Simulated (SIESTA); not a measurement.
# Cu2O (Cuprite) (Pn-3m) in SIESTA: reference runs, part 2 of 2

SIESTA 5.4.2. Earlier steps stand in the parts before.

## (4) Comparison with measurements

Step 2. Against the measured gap of Cu2O, 2.17 eV (direct; quoted in “Importance of surface oxygen vacancies for ultrafast hot carrier relaxation and transport in Cu2O”, 2021, arxiv:2103.03167), the calculated 0.47 eV is off by -1.70 eV. So large a miss can be the level of theory's own, or it may mean another phase, state or a wrong row. The value is that of PBE in an atomic basis (PseudoDojo 0.4 standard (PBE files), DZP (energy shift 0.003 Ry; two zetas on semicore shells)), whose error adds to the functional's, on a finite k mesh, which can miss the band edges, without temperature or zero-point motion. Semilocal functionals fall short of measured gaps as a rule.

The command was `siesta Cu2O.fdf > Cu2O.out 2>&1`.
